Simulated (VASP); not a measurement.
The system is Hf2N.

```
CELL_PARAMETERS angstrom
5.31312 0.00000 0.00000
0.00000 5.31312 0.00000
0.00000 0.00000 3.24210
ATOMIC_POSITIONS crystal
Hf 0.29554 0.29554 0.00000
Hf 0.70446 0.70446 0.00000
Hf 0.79554 0.20446 0.50000
Hf 0.20446 0.79554 0.50000
N 0.00000 0.00000 0.00000
N 0.50000 0.50000 0.50000
```

The cell comes from a database or a generator and needn't be the stable form of this composition.

```yaml
Program: VASP 6.6.1
Task: relaxation of cell and atoms
Functional: PBE
Potentials_or_basis: VASP PAW PBE potentials, release 64 (Hf_pv, N)
Cutoff: 600 eV
k_mesh: 1 × 1 × 1
Occupations: gaussian, width 0.1 eV
Spin: no spin polarisation
```

At the start: pressure 14.7 GPa; volume 15.25 Å³/atom.

Question: Where does the relaxation end?

Answer: Over 35 steps the energy falls by 311.1 meV/atom and the volume is 15.71 Å³/atom (+3.0 %); space group P4_2/mnm (No. 136, to 0.05 Å).

The path:
```tsv
step	energy change (eV)	largest force (eV/Å)	pressure (GPa)	volume (Å³)
1	0.0000	0.7607	14.67	91.52
2	0.4290	0.3473	-17.07	111.29
3	-0.3240	0.5092	-1.07	98.76
4	-0.3245	0.5143	-0.72	98.53
5	-0.3244	0.5179	-0.45	98.39
6	-0.3587	0.2274	0.00	98.13
7	-0.3669	0.0017	0.48	97.93
8	-0.4183	0.1770	-1.22	98.43
9	-0.6192	1.0283	-2.79	99.79
10	-0.6227	1.0588	-2.74	99.81
11	-0.6261	1.1226	-2.60	99.85
12	-0.6320	1.1135	-2.56	99.79
13	-0.6495	1.0872	-2.38	99.61
14	-0.6827	1.0355	-2.00	99.23
15	-0.7433	0.9580	-1.23	98.49
16	-0.8650	1.0312	0.32	97.02
17	-1.2040	1.0044	3.20	94.10
18	-1.3067	1.0205	13.55	88.40
19	-1.4107	0.0218	7.23	91.08
20	-1.4476	0.1236	7.24	90.96
21	-1.5258	0.5365	7.55	90.58
22	-1.5086	1.4892	9.15	89.80
23	-1.5496	0.9002	8.12	90.25
24	-1.5894	0.8666	7.08	90.65
25	-1.6881	0.7623	4.21	91.86
26	-1.7997	0.5494	-0.73	94.31
27	-1.7352	0.1775	-8.07	99.29
28	-1.8173	0.4117	-3.49	95.95
29	-1.8399	0.3347	-2.80	95.56
30	-1.8649	0.0921	-1.00	94.76
31	-1.8660	0.0202	-0.49	94.55
32	-1.8660	0.0297	-0.56	94.58
33	-1.8666	0.0138	-0.33	94.44
34	-1.8667	0.0167	0.14	94.19
35	-1.8669	0.0049	-0.02	94.29
```

Final structure:
```xyz
6
Lattice="5.0027 0.0000 0.0000 0.0000 5.0027 0.0000 0.0000 0.0000 3.7674" Properties=species:S:1:pos:R:3 pbc="T T T"
Hf    1.4742    1.4742    0.0000
Hf    3.5285    3.5285    0.0000
Hf    3.9756    1.0272    1.8837
Hf    1.0272    3.9756    1.8837
N     0.0000    0.0000    0.0000
N     2.5014    2.5014    1.8837
```

Caveat: the k mesh is coarse (spacing up to 1.94 Å⁻¹), so the values aren't converged.

Timing: the PBE cell relaxation behind this (6 atoms in its input) took 4.5 min on one MPI rank of AMD EPYC 7R13 (Zen 3). Launch command: `mpirun -np 1 vasp_gam > vasp.out`. The host was shared, so the time is rough.
